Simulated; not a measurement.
**SrAl$_{4}$: frozen-core PAW against all-electron methods**

```yaml
crystal:
  lattice:
    - [-2.24454, 2.24454, 5.60320]
    - [2.24454, -2.24454, 5.60320]
    - [2.24454, 2.24454, -5.60320]
  atoms:
    - { symbol: Sr, position: [0.00000, 0.00000, 0.00000] }
    - { symbol: Al, position: [0.75000, 0.25000, 0.50000] }
    - { symbol: Al, position: [0.25000, 0.75000, 0.50000] }
    - { symbol: Al, position: [0.39572, 0.39572, 0.00000] }
    - { symbol: Al, position: [0.60428, 0.60428, 0.00000] }
```

Atom numbers follow the list: Sr1, Al2, Al3, Al4, Al5.

Conventional cell: a = 4.489 Å, b = 4.489 Å, c = 11.206 Å, α = 90.00°, β = 90.00°, γ = 90.00°. Sr (atom 1) has 16 Al at 3.38 to 3.59 Å as nearest neighbours. Al (atom 2) is surrounded by 8 Al at 2.78 to 3.17 Å. Around Al (atom 4) lie 1 Al at 2.34 Å.

The geometry is COD entry 3000256, unchecked; take it as a test cell. It was measured hot, at 800 K.

Methods: DFT, PBE, PAW with the program's default frozen-core files, scalar-relativistic; DFT, PBE, all-electron LAPW, scalar-relativistic.

For PAW: a Γ-centred 9×9×9 k mesh, Fermi–Dirac smearing of 0.05 eV, cutoff 420 eV, no spin polarisation. LAPW targets a basis error of 1 meV/atom. The runs share mesh, smearing and spin set-up. Plane-wave (PAW) pressures include the program's estimate of the Pulay term.

Stress and pressure are positive in compression.

Levels count from the Fermi level.

PAW results:

```tsv
quantity	PAW
pressure (GPa)	-0.06
stress xx (GPa)	-1.60
stress zz (GPa)	3.02
force on Al4, z (eV/Å)	-2.470
highest filled level at Γ (eV)	-0.412
lowest empty level at Γ (eV)	0.107
highest filled level at X (eV)	-1.753
lowest empty level at X (eV)	0.714
highest filled level at P (eV)	-0.224
lowest empty level at P (eV)	1.934
```

What does all-electron LAPW give for the same quantities?


```tsv
quantity	LAPW
pressure (GPa)	-0.09
stress xx (GPa)	-1.62
stress zz (GPa)	2.97
force on Al4, z (eV/Å)	-2.466
highest filled level at Γ (eV)	-0.411
lowest empty level at Γ (eV)	0.105
highest filled level at X (eV)	-1.755
lowest empty level at X (eV)	0.715
highest filled level at P (eV)	-0.223
lowest empty level at P (eV)	1.937
```

Cost: of two timed runs behind this (inputs of 5 atoms), the shorter needed 70 s of wall time and the longer 76 s, on 2 threads of AMD EPYC 7R43 (Zen 3). Launch command: `dft run input.yaml --threads 2 --pin off --max-ram 6144MiB --backend cpu --events-out ev --progress --plain --runs-dir out`. The hosts were shared, and the program was a development build.
